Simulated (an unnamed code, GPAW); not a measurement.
Al₄C₃: GLLB-SC, run from Python

These are simulated results from GPAW 26.7.0, not measurements. The cell began as a database structure and was relaxed with r2SCAN in plane waves (unnamed code). All runs are without spin polarisation.

The symmetry is R-3m (No. 166, trigonal); a = 3.337 Å, c = 24.947 Å in the conventional setting, 11.46 Å³ an atom. Al is surrounded by 4 C at 1.96–2.16 Å; Al is surrounded by 4 C at 1.91–2.17 Å; C is surrounded by 5 Al at 1.91–2.16 Å; C is surrounded by 6 Al at 2.17 Å.

GLLB-SC is a model potential. Its fundamental gap is the Kohn-Sham gap plus a derivative discontinuity, which the script evaluates at the band edges among the listed k points. Its total energy isn't variational and serves nothing here.

The script, run.py:

```python
import json
from ase import Atoms
from gpaw import GPAW, PW, FermiDirac

atoms = Atoms(['Al', 'Al', 'Al', 'Al', 'C', 'C', 'C'],
              cell=[[1.66851165, 0.96331565, 8.31551846], [-1.66851165, 0.96331565, 8.31551846], [0.0, -1.9266313, 8.31551846]],
              scaled_positions=[[0.869891143, 0.869891143, 0.869891143], [0.130108857, 0.130108857, 0.130108857], [0.70651548, 0.70651548, 0.70651548], [0.29348452, 0.29348452, 0.29348452], [0.783250682, 0.783250682, 0.783250682], [0.216749318, 0.216749318, 0.216749318], [0.0, 0.0, 0.0]],
              pbc=True)
calc = GPAW(mode=PW(400), xc='GLLBSC', kpts={'size': (6, 6, 6), 'gamma': True},
            occupations=FermiDirac(0.02), maxiter=100, legacy_gpaw=True, txt='gpaw.txt')
atoms.calc = calc
res = {'energy': atoms.get_potential_energy(force_consistent=True)}
res['electrons'] = calc.get_number_of_electrons()
res['k'] = calc.get_ibz_k_points().tolist()
res['levels'] = [calc.get_eigenvalues(kpt=i).tolist() for i in range(len(res['k']))]
points = [[0.0, 0.0, 0.0], [0.5, 0.5, 0.5], [0.824387, 0.175613, 0.5], [0.5, -0.175613, 0.175613], [0.5, 0.0, 0.0], [0.337807, -0.337807, 0.0], [0.662193, 0.0, 0.337807], [0.5, 0.0, 0.5], [0.0, 0.0, 0.5]]
bands = calc.fixed_density(kpts=points, symmetry='off', nbands=round(res['electrons']) // 2 + 6, convergence={'bands': -2}, txt='bands.txt')
res['points'] = [bands.get_eigenvalues(kpt=i).tolist() for i in range(len(points))]
homo, lumo = bands.get_homo_lumo()
potential = calc.hamiltonian.xc.response.calculate_discontinuity_potential(homo, lumo)
res['discontinuity'] = bands.hamiltonian.xc.response.calculate_discontinuity(potential)
json.dump(res, open('results.json', 'w'))
print('free energy (eV):', round(res['energy'], 5))
```

Command: `python run.py`.

The log gpaw.txt, trimmed of paths, versions and times, then the last line on the terminal. An iter line gives the energy in eV and the logarithms of the changes of orbitals (plane waves alone) and density (c: converged):

```
___ ___ ___ _ _ _
 |   |   |_  | | | |

 | | | | | . | | | |

 |__ |  _|___|_____|  26.7.0
 |___|_|

Input parameters:
  kpts: {gamma: True,
         size: (6, 6, 6)}
  maxiter: 100
  mode: {ecut: 400.0,
         name: pw}
  occupations: {fixmagmom: False,
                name: fermi-dirac,
                width: 0.02}
  xc: GLLBSC

System changes: positions, numbers, cell, pbc, initial_charges, initial_magmoms

Initialize ...

species:
  Al:
    name:    Aluminium
    Z:       13.0
    valence: 3
    core:    10
    charge:  0.0  # [|e|]
    compensation charges:
      type: gauss
      rc: 0.34  # [Å]
      lmax: 2
    cutoffs:
      filter: 1.91  # [Å]
      core: 2.36  # [Å]
    projectors
    | kind |    occ | energy [eV] | rcut [Å] |

    |------|--------|-------------|----------|

    |   3s |  2.000 |      -7.950 |    1.085 |

    |   3p |  1.000 |      -3.225 |    1.085 |

    |    s |        |      19.261 |    1.085 |

    |    p |        |      23.986 |    1.085 |

    |    d |        |       0.000 |    1.085 |

    Using partial waves for Al as LCAO basis

  C:
    name:    Carbon
    Z:       6.0
    valence: 4
    core:    2
    charge:  0.0  # [|e|]
    compensation charges:
      type: gauss
      rc: 0.20  # [Å]
      lmax: 2
    cutoffs:
      filter: 1.14  # [Å]
      core: 1.14  # [Å]
    projectors
    | kind |    occ | energy [eV] | rcut [Å] |

    |------|--------|-------------|----------|

    |   2s |  2.000 |     -16.165 |    0.635 |

    |   2p |  2.000 |      -7.173 |    0.635 |

    |    s |        |      11.046 |    0.635 |

    |    p |        |      20.038 |    0.635 |

    |    d |        |       0.000 |    0.635 |

    Using partial waves for C as LCAO basis

Reference energy: -29426.804065  # eV

Spin-paired calculation

Convergence criteria:
 Maximum [total energy] change in last 3 cyles: 0.0005 eV / valence electron
 Maximum integral of absolute [dens]ity change: 0.0001 electrons / valence electron
 Maximum integral of absolute [eigenst]ate change: 4e-08 eV^2 / valence electron
 Maximum number of scf [iter]ations: 100
 (Square brackets indicate name in SCF output, whereas a 'c' in
 the SCF output indicates the quantity has converged.)

Symmetries present (total): 12

  ( 1  0  0)  ( 1  0  0)  ( 0  1  0)  ( 0  1  0)  ( 0  0  1)  ( 0  0  1)
  ( 0  1  0)  ( 0  0  1)  ( 1  0  0)  ( 0  0  1)  ( 1  0  0)  ( 0  1  0)
  ( 0  0  1)  ( 0  1  0)  ( 0  0  1)  ( 1  0  0)  ( 0  1  0)  ( 1  0  0)

  ( 0  0 -1)  ( 0  0 -1)  ( 0 -1  0)  ( 0 -1  0)  (-1  0  0)  (-1  0  0)
  ( 0 -1  0)  (-1  0  0)  ( 0  0 -1)  (-1  0  0)  ( 0  0 -1)  ( 0 -1  0)
  (-1  0  0)  ( 0 -1  0)  (-1  0  0)  ( 0  0 -1)  ( 0 -1  0)  ( 0  0 -1)

216 k-points: 6 x 6 x 6 Monkhorst-Pack grid + [1/12,1/12,1/12]
32 k-points in the irreducible part of the Brillouin zone
       k-points in crystal coordinates                weights
   0:     0.00000000    0.00000000    0.00000000          1/216
   1:     0.16666667    0.00000000   -0.16666667          6/216
   2:     0.16666667    0.00000000    0.00000000          6/216
   3:     0.16666667    0.16666667   -0.16666667          6/216
   4:     0.16666667    0.16666667    0.00000000          6/216
   5:     0.16666667    0.16666667    0.16666667          2/216
   6:     0.33333333   -0.16666667   -0.16666667          6/216
   7:     0.33333333    0.00000000   -0.33333333          6/216
   8:     0.33333333    0.00000000   -0.16666667         12/216
   9:     0.33333333    0.00000000    0.00000000          6/216
          ...
  31:     0.50000000    0.50000000    0.50000000          1/216

Wave functions: Plane wave expansion
  Cutoff energy: 400.000 eV
  Number of coefficients (min, max): 1428, 1486
  Pulay-stress correction: 0.000000 eV/Ang^3 (de/decut=0.000000)
  Using FFTW library
  ScaLapack parameters: grid=1x1, blocksize=None
  Wavefunction extrapolation:
    Improved wavefunction reuse through dual PAW basis

Occupation numbers: Fermi-Dirac:
  width: 0.0200  # eV

Eigensolver
   Davidson(niter=2)

Densities:
  Coarse grid: 40*40*40 grid
  Fine grid: 80*80*80 grid
  Total Charge: 0.000000

Density mixing:
  Method: separate
  Backend: msr1
  Linear mixing parameter: 0.05
  old densities: 10
  Width of damping distribution: 1.1
  Damping of long wavelength oscillations: 20

Hamiltonian:
  XC and Coulomb potentials evaluated on a 80*80*80 grid
  Using the GLLBSC Exchange-Correlation functional
  External potential:
    NoExternalPotential

XC parameters: GLLBSC functional being used consists of
  -----------------------------------------------------------------------
  | Weight | Module     | Description                                   |

  -----------------------------------------------------------------------
  |  1.000 | SCREENING  | GGA_X_PBE_SOL with 2 nearest neighbor stencil |

  |  1.000 | RESPONSE   | eps=0.0500 eV                                 |

  |  1.000 | XC         | GGA_C_PBE_SOL with 2 nearest neighbor stencil |

  -----------------------------------------------------------------------

Total number of cores used: 1

Number of atoms: 7
Number of atomic orbitals: 28
Number of bands in calculation: 19
Number of valence electrons: 24
Bands to converge: occupied

... initialized

Initializing position-dependent things.

Density initialized from atomic densities
Creating initial wave functions:
  19 bands from LCAO basis set
Positions:
   0 Al     0.000000    0.000000   21.700788    ( 0.0000,  0.0000,  0.0000)
   1 Al     0.000000   -0.000000    3.245768    ( 0.0000,  0.0000,  0.0000)
   2 Al     0.000000   -0.000000   17.625128    ( 0.0000,  0.0000,  0.0000)
   3 Al    -0.000000   -0.000000    7.321428    ( 0.0000,  0.0000,  0.0000)
   4 C      0.000000   -0.000000   19.539407    ( 0.0000,  0.0000,  0.0000)
   5 C     -0.000000   -0.000000    5.407149    ( 0.0000,  0.0000,  0.0000)
   6 C      0.000000    0.000000    0.000000    ( 0.0000,  0.0000,  0.0000)

Unit cell:
           periodic     x           y           z      points  spacing
  1. axis:    yes    1.668512    0.963316    8.315518    40     0.0718
  2. axis:    yes   -1.668512    0.963316    8.315518    40     0.0718
  3. axis:    yes    0.000000   -1.926631    8.315518    40     0.0718

  Lengths:   8.535793   8.535793   8.535793
  Angles:   22.544639  22.544639  22.544639

Effective grid spacing dv^(1/3) = 0.1078

iter:   1   -52.916023
iter:   2   -54.629016   -1.70  -0.48
iter:   3   -63.001531   +0.14  -0.49
iter:   4   -46.277156   +0.24  -0.35
iter:   5   -45.376836   -1.10  -1.03
iter:   6   -45.457637   -1.18  -1.18
iter:   7   -45.021092   -1.70  -1.38
iter:   8   -45.046787   -2.54  -1.91
iter:   9   -45.003631   -3.01  -2.02
iter:  10   -45.053624   -3.35  -2.43
iter:  11   -45.023543   -3.86  -2.34
iter:  12   -45.009274   -4.41  -2.87
iter:  13   -45.010501   -5.63  -2.98
iter:  14   -45.012013c  -5.72  -3.19
iter:  15   -45.009449c  -5.95  -3.40
iter:  16   -45.009324c  -7.01  -3.89
iter:  17   -45.008603c  -6.37  -3.91
iter:  18   -45.009041c  -6.64  -4.02c
iter:  19   -45.008828c  -7.24  -4.34c
iter:  20   -45.008820c  -7.88c -4.86c

Converged after 20 iterations.

Energy contributions relative to reference atoms: (reference = -29426.804065)

Kinetic:        +70.674508
Potential:      -53.259946
External:        +0.000000
XC:             -62.474284
Entropy (-ST):   -0.000000
Local:           +0.050902
SIC:             +0.000000
--------------------------
Free energy:    -45.008820
Extrapolated:   -45.008820

GLLBSC response reference energy: 6.30468 eV (from HOMO)

Showing only first 2 kpts
 Kpt  Band  Eigenvalues  Occupancy
  0    10      6.30458    2.00000
  0    11      6.30477    2.00000
  0    12      9.64090    0.00000
  0    13     10.82781    0.00000

  1    10      5.34137    2.00000
  1    11      5.48080    2.00000
  1    12     10.76177    0.00000
  1    13     11.04490    0.00000

Fermi level: 7.27607

Gap: 1.907 eV
Transition (v -> c):
  (s=0, k=0, n=11, [0.00, 0.00, 0.00]) -> (s=0, k=19, n=12, [0.50, 0.00, 0.00])
Direct/indirect transitions are different
Direct gap: 2.550 eV
Transition at: (s=0, k=19, n=11, [0.50, 0.00, 0.00])

free energy (eV): -45.00882
```

The gap in the log is over the mesh alone; results.json adds the listed points. GLLB-SC gives a gap of 2.71 eV (1.907 eV Kohn-Sham over the listed points plus 0.807 eV discontinuity). On the same cell, plane-wave PBE (unnamed code, 8×8×8 k points and the special points) gives a gap of 1.34 eV and r2SCAN a gap of 1.70 eV; on shared hosts these took about 5.9 and 17 core-seconds on the 7-atom cell. Semilocal gaps usually lie below measured ones.
